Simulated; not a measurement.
# PbO (P4/nmm): a single-point run

Aim: a sound single-point run of PbO (P4/nmm). The structure is shown as the input types it.

Method: DFT PBE, scalar-relativistic, plane waves, PAW.

1 further run of the same task is left out (it didn't finish).

**Experimental background.**

Neutron diffraction at 300 K, quoted from earlier work, gives $a = 5.6253$ Å and $c = 5.0259$ Å [2]. These lengths describe a C-centred cell of doubled volume, so $a$ must be divided by $\sqrt{2}$ for the standard primitive cell. Thermal expansion makes the cell volume at 300 K slightly larger than that of a static calculation.

Reflectivity of melt-grown, lamellar single crystals gives a band gap of $1.8 \pm 0.1$ eV [1]. Oxygen K-edge X-ray emission and absorption at room temperature, with the band edges read from second derivatives, give $1.9 \pm 0.2$ eV for powder and $2.1 \pm 0.2$ eV for an evaporated polycrystalline film, mainly $\alpha$-PbO with a thin $\beta$-PbO seeding layer [2]. The three gaps agree within their uncertainties.

In the same film the conduction-band edge lies at a photon energy of 529.3 eV in the oxygen K-edge absorption spectrum [2]. This energy is measured from the O 1s core level and depends on the calibration, here against bismuth germanium oxide.

The undoped single crystals have a Seebeck coefficient of about $+2$ mV/K at 300 K in the dark, which the source takes as a sign of intrinsic p-type conduction [1]. This value depends on the carrier density of the sample.

Sources

[1] "Photo-Seebeck effect in tetragonal PbO single crystals" (2013, arXiv:1310.2492)
[2] "X-ray spectroscopic study of amorphous and polycrystalline PbO films, α-PbO, and β-PbO for direct conversion imaging" (2017, doi:10.1038/s41598-017-13703-7)

This is context; the session makes no direct comparison.

**1. The system as given**

The structure is tetragonal, space group P4/nmm (No. 129). Conventional cell: a = 4.057 Å, b = 4.057 Å, c = 5.597 Å, α = 90.00°, β = 90.00°, γ = 90.00°. Around Pb (site symmetry 4mm) lie 4 O at 2.35 Å. Around O (site symmetry -4m2) lie 4 Pb at 2.35 Å.

Coordinates:

```cif
data_structure
_symmetry_space_group_name_H-M 'P4/nmm:1'
_symmetry_Int_Tables_number 129
_cell_length_a 4.0568
_cell_length_b 4.0568
_cell_length_c 5.5971
_cell_angle_alpha 90.000
_cell_angle_beta 90.000
_cell_angle_gamma 90.000
_cell_volume 92.12
loop_
_atom_site_label
_atom_site_type_symbol
_atom_site_symmetry_multiplicity
_atom_site_Wyckoff_symbol
_atom_site_fract_x
_atom_site_fract_y
_atom_site_fract_z
_atom_site_occupancy
Pb1 Pb 2 c 0.50000 0.00000 0.21262 1
O1 O 2 a 0.00000 0.00000 0.00000 1
```

**2. Input and run**

Input file input.yaml:

```yaml
crystal:
  lattice:
    - [4.0568204757, 0.0, 0.0]
    - [0.0, 4.0568204757, 0.0]
    - [0.0, 0.0, 5.597075029]
  atoms:
    - { symbol: Pb, position: [0.5, 0.0, 0.2126163549] }
    - { symbol: Pb, position: [0.0, 0.5, 0.7873836451] }
    - { symbol: O, position: [0.0, 0.0, 0.0] }
    - { symbol: O, position: [0.5, 0.5, 0.0] }
basis:
  ecutwfc: 420
  ecutrho_ratio: 4
  ENCUT: 400
kpoints:
  mp_grid: { grid: [8, 8, 6] }
hamiltonian:
  xc: pbe
scf:
  occupations: { method: gaussian, width: 0.05 }
  max_iter: 75
output:
  forces: true
  stress: true
```

Launch:

```
dft run input.yaml --threads 2 --pin off --max-ram 2662MiB --backend cpu --events-out ev --progress --plain --runs-dir out
```

What happens when this is run?

The program refused the input before any cycle. The line that matters: «line 14 column 3: unknown field `ENCUT`, expected one of ecutwfc, ecutrho_ratio, smooth_cutoff_half_width, xc_grid, low_memory, ...»

In the input, basis.ENCUT is 400. The key belongs to a different code's input format, or to another block.

Fix: delete basis.ENCUT.

Cost: one of the runs behind this, the PBE single point (4 atoms in its input), took 32 s of wall time on 2 threads of Arm Neoverse V1, with a peak memory of 0.48 GiB. The host was shared, so the time is rough. The program was a development build.
